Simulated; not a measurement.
Crystal: ZrO2.

```
CELL_PARAMETERS angstrom
5.14870 0.00000 0.00000
0.00000 5.20230 0.00000
-0.84776 0.00000 5.25516
ATOMIC_POSITIONS crystal
Zr 0.27620 0.46030 0.70900
Zr 0.72380 0.96030 0.79100
Zr 0.72380 0.53970 0.29100
Zr 0.27620 0.03970 0.20900
O 0.06940 0.16850 0.84630
O 0.93060 0.66850 0.65370
O 0.93060 0.83150 0.15370
O 0.06940 0.33150 0.34630
O 0.44900 0.74410 0.97920
O 0.55100 0.24410 0.52080
O 0.55100 0.25590 0.02080
O 0.44900 0.75590 0.47920
```

Base run:

* Program: an electronic-structure code
* Functional: PBE
* Potentials or basis: built-in PAW
* Cutoff: 500 eV
* Density cutoff: 2000 eV
* k mesh: 5 × 5 × 5
* Occupations: fermi-dirac, width 0.05 eV
* Spin: no spin polarisation

Its results: band gap on the k mesh 3.69 eV, indirect (least direct gap 3.75 eV); pressure 4.9 GPa; largest force 0.140 eV/Å.

Task: The run is repeated on the same cell with these changes: cutoff from 500 eV to 420 eV (not typed: the program's choice for these potentials); hubbard terms from none to Zr d U = 1 eV; hubbard projectors from none to ortho-atomic (the default). What comes out?

Result: Band gap on the k mesh 3.84 eV, indirect (least direct gap 3.90 eV); pressure 6.0 GPa; largest force 0.111 eV/Å.

Caveats: odd divisions of the mesh miss points on the zone boundary, where band edges often lie, so the gap on the mesh can be too wide (some runs).

Wall times with 12 atoms in the input: PBE single point, 5.8 s; PBE+U band structure, 27 s. They ran on 4 threads of Arm Neoverse V2. Launch command: `dft run input.yaml --threads 4 --pin off --max-ram 11264MiB --backend cpu --events-out ev --progress --plain --runs-dir out`. Each time covers all that its run computed. The hosts were shared with other jobs. The program was a development build.
